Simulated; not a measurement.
**Al2CdSe4: one candidate structure**

Aim: relax Al2CdSe4 from this start, structure listed in a database for this formula (Fd-3m, No. 227), and see where it ends.

Computed with an electronic-structure code (DFT PBE, scalar-relativistic, plane waves, PAW, unless a step's input says otherwise).

## 1. Starting point

Symmetry: Fd-3m, No. 227, cubic system. Conventional cell: a = 10.844 Å, b = 10.844 Å, c = 10.844 Å, α = 90.00°, β = 90.00°, γ = 90.00°. Around Al (site symmetry -3m) lie 6 Se at 2.57 Å. Around Cd (site symmetry -43m) lie 4 Se at 2.61 Å. Se (site symmetry 3m) has 3 Al at 2.57 Å and 1 Cd at 2.61 Å as nearest neighbours.

Coordinates:

```
CELL_PARAMETERS angstrom
0.00000 5.42218 5.42218
5.42218 0.00000 5.42218
5.42218 5.42218 0.00000
ATOMIC_POSITIONS crystal
Al 0.62500 0.62500 0.62500
Al 0.12500 0.62500 0.62500
Al 0.62500 0.12500 0.62500
Al 0.62500 0.62500 0.12500
Cd 0.25000 0.25000 0.25000
Cd 0.00000 0.00000 0.00000
Se 0.86128 0.86128 0.41617
Se 0.38872 0.83383 0.38872
Se 0.86128 0.41617 0.86128
Se 0.38872 0.38872 0.83383
Se 0.83383 0.38872 0.38872
Se 0.38872 0.38872 0.38872
Se 0.41617 0.86128 0.86128
Se 0.86128 0.86128 0.86128
```

## 2. Probe: one point at the start

input.yaml reads:

```yaml
crystal:
  lattice:
    - [0.0, 5.4221767796, 5.4221767796]
    - [5.4221767796, 0.0, 5.4221767796]
    - [5.4221767796, 5.4221767796, 0.0]
  atoms:
    - { symbol: Al, position: [0.625, 0.625, 0.625] }
    - { symbol: Al, position: [0.125, 0.625, 0.625] }
    - { symbol: Al, position: [0.625, 0.125, 0.625] }
    - { symbol: Al, position: [0.625, 0.625, 0.125] }
    - { symbol: Cd, position: [0.25, 0.25, 0.25] }
    - { symbol: Cd, position: [0.0, 0.0, 0.0] }
    - { symbol: Se, position: [0.86127608, 0.86127608, 0.41617176] }
    - { symbol: Se, position: [0.38872392, 0.83382824, 0.38872392] }
    - { symbol: Se, position: [0.86127608, 0.41617176, 0.86127608] }
    - { symbol: Se, position: [0.38872392, 0.38872392, 0.83382824] }
    - { symbol: Se, position: [0.83382824, 0.38872392, 0.38872392] }
    - { symbol: Se, position: [0.38872392, 0.38872392, 0.38872392] }
    - { symbol: Se, position: [0.41617176, 0.86127608, 0.86127608] }
    - { symbol: Se, position: [0.86127608, 0.86127608, 0.86127608] }
basis:
  ecutwfc: 420
kpoints:
  mp_grid: { grid: [4, 4, 4] }
hamiltonian:
  xc: pbe
scf:
  occupations: { method: gaussian, width: 0.1 }
  lower_state_search: "off"
output:
  forces: true
  stress: true
  eigenvalues: true
```

Launch:

```console
$ dft run input.yaml --threads 1 --pin off --max-ram 2560MiB --backend cpu --events-out ev --progress --plain --runs-dir out
```

The log of the run, shortened:

```text
Warning: RAYON_NUM_THREADS=1 ignored (pool sized by the plan → 1); use --threads N
[...]
Pseudopotentials: kind: paw
Pseudopotential: Al, paw, valence charge 3, recommended cutoff 420 eV (normal), Al.paw
Pseudopotential: Cd, paw, valence charge 20, recommended cutoff 420 eV (normal), Cd.paw
Pseudopotential: Se, paw, valence charge 16, recommended cutoff 420 eV (normal), Se.paw
Functional definition: PBE
[...]
Crystal: 14 atoms, lattice volume = 318.824 Å³
Basis set: ecut = 420 eV, 6231 PW (Γ), exchange–correlation on 108×108×108 points (8 copies of the dense FFT grid, shifted against one another)
Bands: 108, of which v1, the nominal top of the filled ones, is band 90 counted from 1 (89 counted from 0)
Symmetry: 48 space group operations
Space group: Fd-3m (ITA 227), of the structure as read, at distance tolerance 6.8e-5 Å
k-points: 8 of 64
[...]
SCF iter   1: F=—  HF=-62422.298996 eV  |F-HF|=—  |Δ(HF+E_count)|=         —  Δρ=1.11e-3  dr2=4.71e-3  ethr=1.77e-3  ⟨swp⟩=6.4  Hψ=3142  notcnv=0  defer=7
[...]
SCF iter   6: F=-62422.301367 eV  HF=-62422.301367 eV  |F-HF|=9.64e-8  |Δ(HF+E_count)|=   4.86e-8  Δρ=4.94e-6  dr2=8.71e-8  ethr=5.56e-11  ⟨swp⟩=6.6  Hψ=3640  notcnv=0
[...]
SCF converged after 6 iterations
Free energy (F): -62422.301367 eV
[...]
E sigma→0 (E₀):  -62422.301367 eV
Fermi energy:    8.340918 eV
[...]
--- Forces (eV/Å), atoms counted from 1 ---
  atom   1  Al    -0.00000000    -0.00000000     0.00000000
  atom   2  Al    -0.00000000     0.00000000     0.00000000
  atom   3  Al    -0.00000000     0.00000000    -0.00000000
  atom   4  Al     0.00000000    -0.00000000     0.00000000
  atom   5  Cd    -0.00000000     0.00000000     0.00000000
  atom   6  Cd    -0.00000000     0.00000000    -0.00000000
  atom   7  Se    -0.02426383    -0.02426383     0.02426383
  atom   8  Se     0.02426383    -0.02426383     0.02426383
[...]
--- Stress (GPa, compression-positive) ---
        2.133448      -0.000000       0.000000
       -0.000000       2.133448       0.000000
        0.000000      -0.000000       2.133448
  P = ⅓ Tr σ = 2.1334 GPa (21.334 kbar)
--- Band table (eV; the first three rows and the last of 8) ---
[...]
```

It took 18 s on 1 thread of Arm Neoverse V1, shared host; peak memory 0.68 GiB.

From the probe: pressure 2.1 GPa, largest force 0.04 eV/Å, gap on this mesh 1.46 eV. By this gap the next run takes a mesh of 6×6×6 and a smearing of 0.02 eV.

## 3. Full relaxation

input.yaml: that of step 2 with these lines changed.

```diff
@@ -23,3 +23,3 @@
 kpoints:
-  mp_grid: { grid: [4, 4, 4] }
+  mp_grid: { grid: [6, 6, 6] }
 hamiltonian:
@@ -27,4 +27,3 @@
 scf:
-  occupations: { method: gaussian, width: 0.1 }
-  lower_state_search: "off"
+  occupations: { method: gaussian, width: 0.02 }
 output:
@@ -33 +32,6 @@
   eigenvalues: true
+relax:
+  adjacent_minimum: "off"
+  f_tol: 0.01
+  max_steps: 80
+  cell: { stress_tol: 0.05 }
```

Launch:

```console
$ dft run input.yaml --threads 1 --pin off --max-ram 2560MiB --backend cpu --events-out ev --progress --plain --runs-dir out
```

The log of the run:

```text
Warning: RAYON_NUM_THREADS=1 ignored (pool sized by the plan → 1); use --threads N
Engine: dft, aarch64-unknown-linux-gnu
[... 5 set-up lines as earlier in the session ...]
  parameter kappa = 0.804
  parameter beta = 0.06672455060314922
  exchange = pbe_x(kappa = kappa, mu = beta*pi^2/3)
  correlation = pbe_c(beta = beta)
Crystal: 14 atoms, lattice volume = 318.824 Å³
Basis set: ecut = 420 eV, 6231 PW (Γ), exchange–correlation on 108×108×108 points (8 copies of the dense FFT grid, shifted against one another)
Bands: 108, of which v1, the nominal top of the filled ones, is band 90 counted from 1 (89 counted from 0)
[... 2 set-up lines as earlier in the session ...]
k-points: 16 of 216
Non-local potential: Al, projectors of the file, l = 0: 2, l = 1: 2, l = 2: 1
Non-local potential: Cd, projectors of the file, l = 0: 3, l = 1: 2, l = 2: 2, l = 3: 1
Non-local potential: Se, projectors of the file, l = 0: 2, l = 1: 2, l = 2: 3, l = 3: 1
PAW form: soft (Blöchl's): semilocal exchange-correlation on the pseudo side does not see the compensation charge
PAW one-centre angular grid: Al, 110 points (default); XC on 64 Gauss nodes
PAW one-centre angular grid: Cd, 590 points (default); XC on 64 Gauss nodes
PAW one-centre angular grid: Se, 590 points (default); XC on 64 Gauss nodes
Initial density: superposition of atomic densities (neutral atoms: chi_scale 0, normalization atom), corrected by the library's trained network
Initial wavefunctions: pseudopotential atomic-orbital guess
Functional: x = pbe(κ = 0.804, μ = 0.2195149727645171), c = pbe(β = 0.06672455060314922)
SCF iter   1: F=—  HF=-62422.306763 eV  |F-HF|=—  |Δ(HF+E_count)|=         —  Δρ=1.14e-3  dr2=5.15e-3  ethr=1.77e-3  ⟨swp⟩=6.1  Hψ=6227  notcnv=0  defer=25
preconditioner: auto → Resta (q_TF=auto, 2.480 Å⁻¹)  ε∞=4.2  [insulator: Δε(μ)=1.441 eV  Ē_g=10.610 eV  σ=0.020 eV  W_gap=1.00  n_scr=64 (ndim 8)  ℏωp=19.1 eV  f_vac=0.070  D(μ)=0.00/eV (n_scr^D=0)  ε∞_Penn≈4.2]
SCF iter   2: F=—  HF=-62422.308665 eV  |F-HF|=—  |Δ(HF+E_count)|=   1.90e-3  Δρ=6.17e-4  dr2=1.44e-3  ethr=2.86e-6  ⟨swp⟩=2.0  Hψ=2719  notcnv=0  defer=135
SCF iter   3: F=—  HF=-62422.309017 eV  |F-HF|=—  |Δ(HF+E_count)|=   3.52e-4  Δρ=1.26e-4  dr2=5.05e-5  ethr=7.98e-7  ⟨swp⟩=2.0  Hψ=2228  notcnv=0  defer=135
SCF iter   4: F=—  HF=-62422.308945 eV  |F-HF|=—  |Δ(HF+E_count)|=   7.29e-5  Δρ=5.75e-5  dr2=8.88e-6  ethr=2.80e-8  ⟨swp⟩=2.0  Hψ=2852  notcnv=0  defer=135
SCF iter   5: F=—  HF=-62422.308952 eV  |F-HF|=—  |Δ(HF+E_count)|=   6.91e-6  Δρ=1.76e-5  dr2=1.19e-6  ethr=4.93e-9  ⟨swp⟩=2.0  Hψ=2212  notcnv=0  defer=135
SCF iter   6: F=-62422.308952 eV  HF=-62422.308952 eV  |F-HF|=1.03e-7  |Δ(HF+E_count)|=   1.09e-7  Δρ=4.98e-6  dr2=8.67e-8  ethr=5.56e-11  ⟨swp⟩=8.0  Hψ=8436  notcnv=0
SCF 1 converged in 6 iterations: F = -62422.308952 eV  dr2 = 8.67e-8
relax step   1: F+E_penalty+E_count = -62422.30895172 eV  Δ(F+E_penalty+E_count) = +0.000e0 eV  max|allowed force component| = 2.387e-2 eV/Å  Δτ_max = 0.0000 Å  P = +2.136 GPa  Ω = 318.824 Å³  (6 SCF iters, dr2 threshold 1.00e-7 eV, accepted)
[... 13 lines left out ...]
relax step   2: F+E_penalty+E_count = -62422.36716654 eV  Δ(F+E_penalty+E_count) = -5.821e-2 eV  max|allowed force component| = 2.330e-2 eV/Å  Δτ_max = 0.0069 Å  P = -0.465 GPa  Ω = 331.536 Å³  energy of the carried Pulay correction = -2.154e-3 eV  (6 SCF iters, dr2 threshold 1.40e-6 eV, accepted)
[... 10 lines left out ...]
relax step   3: F+E_penalty+E_count = -62422.37196806 eV  Δ(F+E_penalty+E_count) = -4.802e-3 eV  max|allowed force component| = 1.216e-2 eV/Å  Δτ_max = 0.0054 Å  P = -0.042 GPa  Ω = 329.048 Å³  energy of the carried Pulay correction = -1.739e-3 eV  (5 SCF iters, dr2 threshold 5.39e-7 eV, accepted)
[... 9 lines left out ...]
relax step   4: F+E_penalty+E_count = -62422.37211575 eV  Δ(F+E_penalty+E_count) = -1.477e-4 eV  max|allowed force component| = 4.069e-3 eV/Å  Δτ_max = 0.0017 Å  P = +0.019 GPa  Ω = 328.831 Å³  energy of the carried Pulay correction = -1.703e-3 eV  (5 SCF iters, dr2 threshold 9.24e-9 eV, accepted)
[... 12 lines left out ...]
relax step   5: F+E_penalty+E_count = -62422.37387448 eV  Δ(F+E_penalty+E_count) = -1.759e-3 eV  max|allowed force component| = 4.049e-3 eV/Å  Δτ_max = 0.0000 Å  P = +0.021 GPa  Ω = 328.831 Å³  stress off target by 2.12e-2 GPa  SCF on the basis re-selected at this cell (its energy is not comparable with the rows above)  (8 SCF iters)
basis re-selected at this cell: Δ(F+E_penalty+E_count) = -1.759e-3 eV, ΔP = +0.002 GPa vs the last step (what re-selecting the basis moved, of the pressure what is left beyond the Pulay correction that the steps carried, after the strain that the cell walked since its last selection, with what the two solves' SCF thresholds leave and, on support functions, any second-order correction that the steps lacked; it is no measure of the basis error at this ecutwfc). This SCF's stress stands 2.12e-2 GPa from its target on what of the cell is left free (relax.cell.stress_tol is 5.00e-2 GPa) and its largest allowed force component is 4.05e-3 eV/Å (relax.f_tol is 1.00e-2 eV/Å): within both
SCF converged after 8 iterations
Free energy (F): -62422.373874 eV
Harris-Foulkes:  -62422.373874 eV  (|F-HF|=0.00e0)
Internal energy: -62422.373874 eV  (E = F + TS)
E sigma→0 (E₀):  -62422.373874 eV
Fermi energy:    7.817787 eV
--- Per-component energies (eV) ---
  E_band       = -4053.386949
  E_kinetic    = 2056.666025
  E_local      = -28440.137590  (includes V_loc(G=0)·N_el)
  E_nonlocal   = -4665.193766
  E_hartree    = 13841.527670
  E_xc         = -1349.559763
  E_vxc        = -1349.633094  (∫ρ·V_xc dr)
  E_paw        = -25322.963731  (= ΣΔE_a)
  E_vpaw       = 661.861067  (= ΣTr[D̂ρ^β])
  E_aug_tail   = -0.004645  (compensation charges beyond the density's cutoff)
  E_ewald      = -18542.708074
  E_smearing   = -0.000000  (= −TS)
  E_closure    = 0.000000  (closes the sum)
  Σ components = -62422.373874   (vs F -62422.373874, Δ=0.00e0)
--- Forces (eV/Å), atoms counted from 1 ---
  atom   1  Al     0.00000000    -0.00000000    -0.00000000
  atom   2  Al     0.00000000    -0.00000000    -0.00000000
  atom   3  Al     0.00000000    -0.00000000     0.00000000
  atom   4  Al    -0.00000000    -0.00000000     0.00000000
  atom   5  Cd    -0.00000000    -0.00000000    -0.00000000
  atom   6  Cd     0.00000000     0.00000000    -0.00000000
  atom   7  Se    -0.00404898    -0.00404898     0.00404898
  atom   8  Se     0.00404898    -0.00404898     0.00404898
  atom   9  Se    -0.00404898     0.00404898    -0.00404898
  atom  10  Se     0.00404898     0.00404898    -0.00404898
  atom  11  Se    -0.00404898     0.00404898     0.00404898
  atom  12  Se    -0.00404898    -0.00404898    -0.00404898
  atom  13  Se     0.00404898    -0.00404898    -0.00404898
  atom  14  Se     0.00404898     0.00404898     0.00404898
  max |Σ_I F_I| component: 1.56e-17 eV/Å
--- Stress (GPa, compression-positive) ---
        0.021203      -0.000000      -0.000000
       -0.000000       0.021203      -0.000000
       -0.000000      -0.000000       0.021203
  P = ⅓ Tr σ = 0.0212 GPa (0.212 kbar)
--- Band table (eV; the first three rows and the last of 16) ---
  k-point 0: bands = ["-94.4788", "-94.4788", "-55.5469", "-55.5469", "-55.5469", "-55.5469", "-55.5469", "-55.5469", "-39.3641", "-39.3638", "-39.3630", "-39.3630", "-39.3630", "-39.3628", "-39.3628", "-39.3628", "-39.3563", "-39.3563", "-39.3563", "-39.3563", "-39.3563", "-39.3563", "-39.3563", "-39.3562", "-39.3562", "-39.3562", "-39.3552", "-39.3552", "-39.3552", "-39.3551", "-39.3551", "-39.3551", "-39.3348", "-39.3348", "-39.3347", "-39.3347", "-39.3347", "-39.3345", "-39.3345", "-39.3345", "-39.3345", "-39.3345", "-39.3345", "-39.3343", "-39.3343", "-39.3340", "-39.3340", "-39.3340", "-6.2348", "-5.2157", "-4.8314", "-4.8314", "-4.8314", "-4.5721", "-4.5721", "-4.5721", "-0.4577", "-0.4577", "-0.4577", "-0.4570", "-0.4570", "-0.4408", "-0.4408", "-0.4408", "-0.4079", "-0.4079", "1.4416", "1.5796", "1.5796", "1.5796", "2.0323", "3.0953", "3.0953", "4.8124", "4.8124", "4.8124", "5.3937", "5.3937", "5.3937", "6.3813", "6.3813", "6.5864", "6.5864", "6.5864", "6.8446", "6.8446", "6.8446", "7.1481", "7.1481", "7.1481", "8.4480", "9.0853", "9.0853", "9.0853", "9.2578", "9.6511", "11.1386", "11.1386", "11.1386", "12.3210", "12.3210", "12.6262", "12.6262", "12.6262", "13.4389", "13.4389", "13.4389", "13.6105"]
[... 3 lines left out ...]
--- Relaxed structure (4 steps of the walk, 4 accepted, 1 SCFs on fresh bases) ---
  F+E_penalty+E_count = -62422.37387448 eV   max|allowed force component| = 4.049e-3 eV/Å   (the final SCF, on the basis selected at the relaxed cell)
  cell:  # Å, volume = 328.8311 Å³
    - [-1.3247967285528534e-33, 5.478322851050446, 5.478322851050446]
    - [5.478322851050446, -2.547686016447788e-35, 5.478322851050446]
    - [5.478322851050446, 5.478322851050446, 8.407363854277723e-34]
  atoms:
    - { symbol: Al, position: [0.625, 0.625, 0.625] }
    - { symbol: Al, position: [0.125, 0.625, 0.625] }
    - { symbol: Al, position: [0.625, 0.125, 0.625] }
    - { symbol: Al, position: [0.625, 0.625, 0.125] }
    - { symbol: Cd, position: [0.25, 0.25, 0.25] }
    - { symbol: Cd, position: [9.9978497248979e-21, -1.4282642464135656e-21, 1.4282642464147663e-21] }
    - { symbol: Se, position: [0.8611019154875045, 0.8611019154875045, 0.4166942535374868] }
    - { symbol: Se, position: [0.3888980845124957, 0.8333057464625129, 0.38889808451249575] }
    - { symbol: Se, position: [0.8611019154875045, 0.4166942535374868, 0.8611019154875044] }
    - { symbol: Se, position: [0.3888980845124957, 0.3888980845124957, 0.8333057464625129] }
    - { symbol: Se, position: [0.8333057464625129, 0.3888980845124957, 0.38889808451249575] }
    - { symbol: Se, position: [0.3888980845124957, 0.3888980845124957, 0.3888980845124957] }
    - { symbol: Se, position: [0.4166942535374868, 0.8611019154875045, 0.8611019154875044] }
    - { symbol: Se, position: [0.8611019154875045, 0.8611019154875045, 0.8611019154875045] }
```

It took 3.5 min on 1 thread of Arm Neoverse V1, shared host; peak memory 0.82 GiB.

The steps of the relaxation:

```
step  E - E(step 1) (eV/cell)  largest force component (eV/Å)  pressure (GPa)  volume (Å³)
   1                   0.0000                          0.0239            2.14       318.82
   2                  -0.0582                          0.0233           -0.46       331.54
   3                  -0.0630                          0.0122           -0.04       329.05
   4                  -0.0632                          0.0041            0.02       328.83
   5                  -0.0649                          0.0040            0.02       328.83
```

Step 1 is the start. Step 5 repeats the geometry before it on a plane-wave basis chosen anew for that cell, so its energy need not be comparable with the rows above.

|  | before | after | change |
| --- | --- | --- | --- |
| a (Å) | 7.668 | 7.748 | +1.0 % |
| b (Å) | 7.668 | 7.748 | +1.0 % |
| c (Å) | 7.668 | 7.748 | +1.0 % |
| volume (Å³/atom) | 22.77 | 23.49 | +3.1 % |
| shortest distance (Å) | 2.571 | 2.596 | +1.0 % |
| space group (0.01 Å) | Fd-3m | Fd-3m | same |

Forces and stress were held to the start's 48 operations: a distortion of lower symmetry was not tested.

## 4. Results

Formation energies count from the elements, computed with the same settings in runs not shown here.

| quantity | value |
| --- | --- |
| cell (conventional) | a = 10.957 Å, b = 10.957 Å, c = 10.957 Å, α = 90.00°, β = 90.00°, γ = 90.00° |
| space group | Fd-3m (No. 227) |
| volume | 23.49 Å³/atom |
| gap on the mesh | 1.26 eV |
| formation energy from the elements | -0.773 eV/atom |

**Reading.** The space group stayed Fd-3m, and from the first guess the volume went from 22.77 to 23.49 Å³/atom. With -0.77 eV/atom it lies under the elements, which doesn't yet make it stable against other compounds of them.

The gaps are Kohn-Sham values of a semilocal functional, not quasiparticle or optical gaps. Such gaps usually fall short of the measured ones.
